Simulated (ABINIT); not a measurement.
Write the native input for ABINIT 10.8.3 (patched build) that does the following.

- Task: relaxation of cell and atoms
- Functional: PBE
- Potentials or basis: JTH PAW PBE v2.0
- Cutoff: 435 eV
- k mesh: 7 × 7 × 7
- Occupations: fermi-dirac, width 0.05 eV
- Spin: no spin polarisation
- Cell freedom (optcell): 2
- Cutoff smearing ecutsm (Ha): 0.5
- Optimiser (ionmov): 22
- Force stop (Ha/bohr): 0.0002
- Fine-grid cutoff: 870.764 eV

BW:

```
W B
1.0
     1.58091   -4.24112    0.00000
     1.58091    4.24112    0.00000
     0.00000    0.00000    3.09513
W B
2 2
Direct
  0.14461 0.85539 0.25000
  0.85539 0.14461 0.75000
  0.43898 0.56102 0.25000
  0.56102 0.43898 0.75000
```

The cell comes from a database or a generator and needn't be the stable form of this composition.

One way to write it, as run:

run.abi

```
# Pseudopotentials
pp_dirpath "./"
pseudos "W.GGA_PBE-JTH.xml, B.GGA_PBE-JTH.xml"

# Structure
acell 3*1.0
rprim
     2.9874794822    -8.0145470981     0.0000000000
     2.9874794822     8.0145470981     0.0000000000
     0.0000000000     0.0000000000     5.8489414061
ntypat 2
znucl 74 5
natom 4
typat 1 1 2 2
xred
     0.1446147700     0.8553852300     0.2500000000
     0.8553852300     0.1446147700     0.7500000000
     0.4389781600     0.5610218400     0.2500000000
     0.5610218400     0.4389781600     0.7500000000
chkprim 0
chksymtnons 0
tolsym 1.0e-6

# Plane-wave basis
ecut 435.382180 eV
pawecutdg 32.0
pawxcdev 0
pawovlp -1

# k points
kptopt 1
ngkpt 7 7 7
nshiftk 1
shiftk 0.0 0.0 0.0

# Exchange and correlation
ixc 11

# Bands and occupations
nband 21
occopt 3
tsmear 0.05 eV

# SCF cycle
nstep 100
tolvrs 1.0e-9

# Output
iomode 3
prtwf 0
prtden 0
prteig 0
prtebands 0
enunit 2

# Relaxation
ionmov 22
ntime 60
tolmxf 0.0002
optcell 2
dilatmx 1.08
ecutsm 0.5
```

Potentials or basis: JTH PAW PBE v2.0.

Run with:

```bash
$ abinit run.abi > log 2>&1
```

It gave:

| Property | Result |
| --- | --- |
| Relaxed volume | 10.51 Å³/atom |
| Relaxed cell | a = 4.547 Å, b = 4.547 Å, c = 3.100 Å, α = 90.00°, β = 90.00°, γ = 139.03° |
| Space group after relaxing (to 0.05 Å) | Cmcm (No. 63) |
| Energy gained by relaxing | 2.1 meV/atom |
| Ionic steps | 7 |
| Pressure after relaxing | 0.0 GPa |
| Largest force after relaxing | 0.005 eV/Å |
| Band gap on the k mesh | none (metal or under the smearing width) |
| Valence electrons inside the program's atomic spheres | W 11.83; B 1.85 |

It took 6.1 min on 1 thread of Arm Neoverse V2, with other jobs on the host, peak memory 0.16 GiB.
